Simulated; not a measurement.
**PbO (Litharge): the effect of functional**

Crystal: PbO (Litharge).

```
Pb O
1.0
     4.04251    0.00000    0.00000
     0.00000    4.04251    0.00000
     0.00000    0.00000    5.07593
Pb O
2 2
Direct
  0.50000 0.00000 0.76000
  0.00000 0.50000 0.24000
  0.50000 0.50000 0.00000
  0.00000 0.00000 0.00000
```

The cell isn't the ideal one: volume scaled by 1.04.

Alike in all runs:

| Property | Result |
| --- | --- |
| Program | unnamed code |
| Task | single point |
| Potentials or basis | built-in PAW |
| k mesh | 7 × 7 × 6 |
| Occupations | fermi-dirac, width 0.05 eV |
| Spin | no spin polarisation |

```csv
functional,cutoff,gap on the mesh (eV),pressure (GPa),largest force (eV/Å)
LDA,420 eV (not typed: the program's choice for these potentials),1.43,-6.3,1.06
r2SCAN,500 eV (not typed: the program's choice for these potentials),?,?,?
PBE,420 eV (not typed: the program's choice for these potentials),1.46,-0.2,0.49
```

**Question.** What does the run with functional r2SCAN give?

**Answer.** gap on the mesh 1.76 eV; pressure -3.4 GPa; largest force 0.88 eV/Å.

Caveats: odd divisions of the mesh miss points on the zone boundary, where band edges often lie, so the gap on the mesh can be too wide; spin-orbit coupling is left out, which as a rule narrows the gap of such compounds by several tenths of an eV; the PAW data sets come from PBE, with cores solved anew for the run's functional, which leaves a small shift of forces and pressure (some runs); forces of over 1 eV/Å show positions far from the minimum, so gaps and moduli don't describe the material at rest (some runs).

A k mesh can miss the band edges.

Wall time of the runs with 4 atoms in the input: LDA single point, 1.9 s; PBE single point, 1.9 s; r2SCAN single point, 3.4 s. They ran on 2 threads of Intel Xeon Platinum 8488C (Sapphire Rapids). Launch command: `dft run input.yaml --threads 2 --pin off --max-ram 5632MiB --backend cpu --events-out ev --progress --plain --runs-dir out`. Each time covers all that its run computed. The hosts were shared, so the times are rough. The program was a development build.
